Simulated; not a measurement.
Write the native input for the program that does the following.

```
Task                : single point
Functional          : PBE
Potentials or basis : built-in PAW
Cutoff              : 420 eV (not typed: the program's choice for these potentials)
k mesh              : 8 × 8 × 6
Occupations         : fermi-dirac, width 0.05 eV
Spin                : collinear spin, ferromagnetic start
Starting moments    : [3.0, 3.0, 3.0, 3.0, 0.0, 0.0] μB
```

The system is Fe2Si.

```
CELL_PARAMETERS angstrom
3.89994 0.00000 0.00000
-1.94997 3.37745 0.00000
0.00000 0.00000 4.81744
ATOMIC_POSITIONS crystal
Fe 0.00000 0.00000 0.00000
Fe 0.00000 0.00000 0.50000
Fe 0.66667 0.33333 0.32093
Fe 0.33333 0.66667 0.67907
Si 0.33333 0.66667 0.18118
Si 0.66667 0.33333 0.81882
```

The cell comes from a database or a generator and needn't be the stable form of this composition.

The input as run:

input.yaml

```yaml
crystal:
  lattice:
    - [3.8999392367, 0.0, 0.0]
    - [-1.9499696184, 3.3774464522, 0.0]
    - [0.0, 0.0, 4.81744308]
  atoms:
    - { symbol: Fe, position: [0.0, 0.0, 0.0], spin: 3.0 }
    - { symbol: Fe, position: [0.0, 0.0, 0.5], spin: 3.0 }
    - { symbol: Fe, position: [0.6666666667, 0.3333333333, 0.3209279], spin: 3.0 }
    - { symbol: Fe, position: [0.3333333333, 0.6666666667, 0.6790721], spin: 3.0 }
    - { symbol: Si, position: [0.3333333333, 0.6666666667, 0.18118304] }
    - { symbol: Si, position: [0.6666666667, 0.3333333333, 0.81881696] }
hamiltonian:
  xc: pbe
  pseudopotentials: { kind: paw }
magnetization:
  spin_polarized: true
kpoints:
  mp_grid: { grid: [8, 8, 6] }
scf:
  occupations: { method: fermi_dirac, width: 0.05 }
output:
  forces: true
  stress: true
  eigenvalues: true
```

Potentials or basis: built-in PAW.

Launch:

```console
$ dft run input.yaml --threads 2 --pin off --max-ram 5120MiB --backend cpu --events-out ev --progress --plain --runs-dir out
```

Results of the run:

```
Pressure               : 4.3 GPa
Largest force          : 0.055 eV/Å
Band gap on the k mesh : none (metal or under the smearing width)
Net moment             : 4.04 μB per cell
Absolute moment        : 4.47 μB per cell
Site moments           : Fe +0.16, +2.54, +0.73; Si -0.03 μB
```

Wall time 19 s on 2 threads of Arm Neoverse V1 (shared host), peak memory 0.55 GiB.
